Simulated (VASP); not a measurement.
Input of a VASP 6.6.1 run:

File INCAR:

```
PREC = Accurate ; ENCUT = 520
EDIFF = 1E-6 ; ISMEAR = 0
SIGMA = 0.1 ; LREAL = False
LASPH = True ; NELM = 100
ALGO = Normal ; ISIF = 2
LWAVE = False ; LCHARG = False
GGA = PE ; NBANDS = 28
```

The input KPOINTS:

```
regular mesh
0
Gamma
  10 10 10
```

Contents of POSCAR:

```
SrNbO3
1.0
    4.0620493328      0.0000000000      0.0000000000
    0.0000000000      4.0620493328      0.0000000000
    0.0000000000      0.0000000000      4.0620493328
Sr Nb O
1 1 3
Direct
    0.5000000000      0.5000000000      0.5000000000
    0.0000000000      0.0000000000      0.0000000000
    0.0000000000      0.5000000000      0.0000000000
    0.0000000000      0.0000000000      0.5000000000
    0.5000000000      0.0000000000      0.0000000000
```

Potentials or basis: VASP PAW PBE potentials, release 64 (Sr_sv, Nb_sv, O).

Command:

```bash
$ cat potpaw_PBE.64/Sr_sv/POTCAR potpaw_PBE.64/Nb_sv/POTCAR potpaw_PBE.64/O/POTCAR > POTCAR
$ mpirun -np 1 vasp_std > vasp.out
```

Question: What does it give for the band gap on the k mesh?

Answer: None (metal or under the smearing width).

Question: Estimate the pressure.

Answer: -0.1 GPa.

Caveat: an odd number of electrons without spin polarisation forces a metal; a magnetic or distorted state may lie lower.

The PBE single point behind this (5 atoms in its input) took 41 s on one MPI rank of Intel Xeon 6975P-C (Granite Rapids). The host was shared, so the time is rough.
